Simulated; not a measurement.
## HCl on several surfaces: where does it stick?

Plane-wave DFT, PBE, scalar-relativistic PAW potentials, cutoff 420 eV, no spin-orbit coupling; no spin polarisation. One HCl on the relaxed slab of each surface, relaxed from 3 starts; the lowest end is kept. E_ads counts from the clean slab and the free molecule, negative is bound, no zero-point or thermal terms.

```csv
surface,area per molecule (Å²),slab thickness (Å)
"Ir (Fm-3m)(111), top plane Ir",26,4.5
"W (Im-3m)(110), top plane W",29,4.5
"Rh (Fm-3m)(111), top plane Rh",25,4.4
```

Q: Order the surfaces by binding, and say what becomes of the molecule.

A:
| surface | E_ads (eV) | ends as | lowest atom over the slab (Å) |
| --- | --- | --- | --- |
| W (Im-3m)(110), top plane W | -2.46 | Cl + H | 1.01 |
| Rh (Fm-3m)(111), top plane Rh | -1.30 | Cl + H | 0.89 |
| Ir (Fm-3m)(111), top plane Ir | -0.05 | one piece | 2.72 |

Q: What does that mean for selective growth or etching at 600 K?

A: Where it stays in one piece the residence time is τ = 10⁻¹³ s × exp(−E_ads/k_BT): Ir (Fm-3m)(111), top plane Ir 10^-13 s. Where it came apart without a barrier in the relaxation, the energy is that of a reaction, and the way back is recombination. The spread of 2.41 eV between the strongest and the weakest surface is 47 k_BT, which favours W (Im-3m)(110), top plane W. Selectivity in a process also hangs on barriers, coverage, defects and the groups that really cover the surface; few starts were tried, so lower ends can exist, and without a dispersion term weak binding is underestimated by some tenths of an eV.

Spin-orbit coupling, left out, matters for the members with heavy elements. Slabs are thin, meshes coarse (errors of a tenth or two of an eV), and their faces ideal or simply closed, not reconstructed as in a reactor.

Cost: about 150 core-minutes for the runs cited, on AMD EPYC 9R45 (Zen 5), Arm Neoverse V2, Intel Xeon 6975P-C (Granite Rapids) (shared hosts).